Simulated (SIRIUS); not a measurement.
Crystal: MgSe.

```
CELL_PARAMETERS angstrom
0.00000 2.72550 2.72550
2.72550 0.00000 2.72550
2.72550 2.72550 0.00000
ATOMIC_POSITIONS crystal
Se 0.50000 0.50000 0.50000
Mg 0.00000 0.00000 0.00000
```

```yaml
Program: SIRIUS 7.10.0
Task: single point
Functional: PBEsol
Potentials_or_basis: PseudoDojo 0.4.1 PBEsol standard (scalar relativistic)
Cutoff: 1177 eV
Density_cutoff: 4707 eV
k_mesh: 8 × 8 × 8
Occupations: fermi-dirac, width 0.05 eV
Spin: no spin polarisation
```

On this cell: pressure 0.0 GPa; largest force zero by symmetry; band gap on the k mesh 1.77 eV.

The same run follows on a disturbed copy (atoms moved at random, drawn with an rms of 0.05 Å):

```xyz
2
Lattice="0.0000 2.7255 2.7255 2.7255 0.0000 2.7255 2.7255 2.7255 0.0000" Properties=species:S:1:pos:R:3 pbc="T T T"
Se    2.7313    2.6832    2.7022
Mg   -0.0481   -0.0144   -0.0162
```

What does the disturbed cell give?

The energy moves by +2.3 meV/atom; pressure 0.1 GPa; largest force 0.151 eV/Å; band gap on the k mesh 1.77 eV.

Forces on the atoms (eV/Å):
```
Se  -0.133  0.068  0.017
Mg   0.134 -0.069 -0.018
```

Stress tensor (GPa, compression positive):
```
 0.25  0.02  0.00
 0.02  0.04  0.00
 0.00  0.00 -0.03
```

A k mesh can miss the band edges.

Time and hardware: of two timed runs behind this (PBEsol single point; inputs of 2 atoms), the shorter took 48 s of wall time and the longer 7 min, on one thread of Arm Neoverse V1. The hosts were shared, so the times are rough.
